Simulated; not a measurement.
# TlCl: a single-point run

Wanted: a converged single-point run for TlCl, and a check of what comes out. The structure is shown as the input types it.

The COD entry's cell or inner coordinates are ideal or old and differ from later refinements, so a difference from it is no clean test against experiment.

Computed with an electronic-structure code (density functional or hybrid calculation with the settings of its input, plane waves (as first typed), unless a step's input says otherwise).

2 further runs of the same task are left out: 1 that didn't finish, 1 set aside as unsound or not needed.

**1. The starting structure**

The structure is cubic, space group Pm-3m (No. 221). The conventional cell has a = 3.794 Å, b = 3.794 Å, c = 3.794 Å, α = 90.00°, β = 90.00°, γ = 90.00°. Around Tl (site symmetry m-3m) lie 8 Cl at 3.29 Å. Around Cl (site symmetry m-3m) lie 8 Tl at 3.29 Å.

As a file:

```xyz
2
Lattice="3.7936 0.0000 0.0000 0.0000 3.7936 0.0000 0.0000 0.0000 3.7936" Properties=species:S:1:pos:R:3 pbc="T T T"
Tl    0.0000    0.0000    0.0000
Cl    1.8968    1.8968    1.8968
```

**2. Input and run**

Contents of input.yaml:

```yaml
crystal:
  lattice:
    - [3.7936346873, 0.0, 0.0]
    - [0.0, 3.7936346873, 0.0]
    - [0.0, 0.0, 3.7936346873]
  atoms:
    - { symbol: Tl, position: [0.0, 0.0, 0.0] }
    - { symbol: Cl, position: [0.5, 0.5, 0.5] }
kpoints:
  mp_grid: { grid: [4, 4, 4] }
hamiltonian:
  xc: pbe
scf:
  occupations: { method: fixed }
  n_extra_bands: 4
  max_iter: 53
output:
  forces: true
  stress: true
  eigenvalues: true
basis:
  ecutwfc: 120
```

Started as:

```console
> dft run input.yaml --threads 4 --pin off --max-ram 3686MiB --backend cpu --events-out ev --progress --plain --runs-dir out
```

Q: Will this input give a usable result? If not, why, and what should change?

This run ends as converged, with warnings (cutoff below recommended). Its log warns: «basis.ecutwfc = 120 eV is below the records' recommended 420 eV ...»

Look at the input: basis.ecutwfc is 120. The basis cutoff is far too low: the plane waves can't represent the orbitals near the cores. The potentials' recommended cutoff is 420 eV.

The test: delete basis.ecutwfc (the default then holds).

Of two timed runs behind this (inputs of 2 atoms), the shorter took 1.7 s of wall time and the longer 2.7 s, on 4 threads of Intel Xeon at 2.5 GHz (Skylake/Cascade Lake). Among them: PBE single point, 2.7 s. The hosts were shared with other jobs. The program was a development build.
